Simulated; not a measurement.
**What DFT gives for NaSi2N3**

```
Si N Na
1.0
     4.70076    2.73168    0.00000
     4.70076   -2.73168    0.00000
     0.00000    0.00000   -4.84375
Si N Na
4 6 2
Direct
  0.01900 0.32300 0.00000
  0.98100 0.67700 0.50000
  0.67700 0.98100 0.00000
  0.32300 0.01900 0.50000
  0.07700 0.37300 0.62700
  0.92300 0.62700 0.12700
  0.62700 0.92300 0.62700
  0.37300 0.07700 0.12700
  0.19500 0.80500 0.52400
  0.80500 0.19500 0.02400
  0.34300 0.65700 0.02500
  0.65700 0.34300 0.52500
```

Method: PBE, no spin polarisation; PAW, plane waves to 420 eV, 6×6×5 Γ-centred mesh, fermi-dirac occupations (width 0.1 eV), atoms fixed.

What is the formation energy?

-0.81 eV an atom against the elements' usual phases (free molecules for gases, crystals otherwise, with no correction for O₂ or N₂), so it is bound against them; other compounds may still compete. Relaxing would lower it.

Which orbitals make up the band edges?

Within 0.7 eV of the edges, the states project mainly on N p (93 %) below the gap and on Si p (49 %) and N s (15 %) above it.

Which atom feels the largest force, and which way?

The largest is on N5 (and as large on other atoms): 6.21 eV/Å, components (-3.47, 4.35, -2.76). It makes 175° with the line to a nearest neighbour, Si2 at 1.59 Å, pointing away from it.

Metal or insulator? Give the gap.

The gap is 4.21 eV, direct at the points sampled. A semilocal functional usually gives too small a gap.

Origin: a database entry at a rescaled volume. Caveats: forces this large suggest misplaced atoms in the database entry; atoms or cell far from equilibrium.

The run behind this (12 atoms in its input) took 4.8 min of wall time on one thread (processor not recorded). Command: `dft run input.yaml --threads 1 --pin off --max-ram 2560MiB --backend cpu --events-out ev --progress --plain --runs-dir out`. The program was a development build.
